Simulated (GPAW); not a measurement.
Runs of GPAW 26.7.0 on MgO2. The structure is trigonal, space group R-3m (No. 166). Conventional cell: a = 3.210 Å, b = 3.210 Å, c = 10.482 Å, α = 90.00°, β = 90.00°, γ = 120.00°. Mg (site symmetry -3m) is surrounded by 6 O at 2.11 Å. Around O (site symmetry 3m) lie 1 O at 1.49 Å. The cell comes from a database or a generator and needn't be the stable form of this composition.

```tsv
task	level	cell	k mesh	optimizer	fmax	max steps	convergence	ranks	gap on the mesh (eV)	pressure (GPa)	relaxed volume (Å³/atom)
relaxation of cell and atoms	PBEsol	relaxed	7 × 7 × 7	BFGS	0.02 eV/Å	60	density=1e-05 forces=0.0001	-	2.61	0.0	(c)
relaxation of cell and atoms	PBEsol+D3(BJ)+ATM	relaxed	7 × 7 × 7	BFGS	0.02 eV/Å	60	density=1e-05 forces=0.0001	-	2.66	0.0	9.89
relaxation of cell and atoms	PBEsol+D3	relaxed	7 × 7 × 7	BFGS	0.02 eV/Å	60	density=1e-05 forces=0.0001	-	2.64	0.0	9.93
relaxation of cell and atoms	PBEsol+D4	relaxed	7 × 7 × 7	BFGS	0.02 eV/Å	60	density=1e-05 forces=0.0001	-	2.64	0.0	9.95
relaxation of cell and atoms	PBEsol+D3(BJ)	relaxed	7 × 7 × 7	BFGS	0.02 eV/Å	60	density=1e-05 forces=0.0001	-	(a)	0.0	(b)
```

Alike in all rows: potentials or basis PAW data sets generated in the run's folder for this functional, pw; no spin polarisation; cutoff (eV) 800; smearing fermi-dirac 0.05 eV.

Problem. Fill in the values left out.

Solution. (a) 2.67; (b) 9.86; (c) 10.05.

Caveats: the real-space grid changes only in steps as the cell moves; an odd mesh through Γ misses points on the zone boundary, where band edges often lie.

Cost: 5 timed runs behind this (inputs of 3 atoms) needed 5.9 to 6.3 min of wall time each (median 6 min), on one thread of Arm Neoverse V1. Among them: PBEsol cell relaxation, 5.9 min; PBEsol+D3 cell relaxation, 6 min; PBEsol+D3(BJ) cell relaxation, 6 min; PBEsol+D4 cell relaxation, 6.3 min. Each time covers all that its run computed. The hosts were shared, so the times are rough.
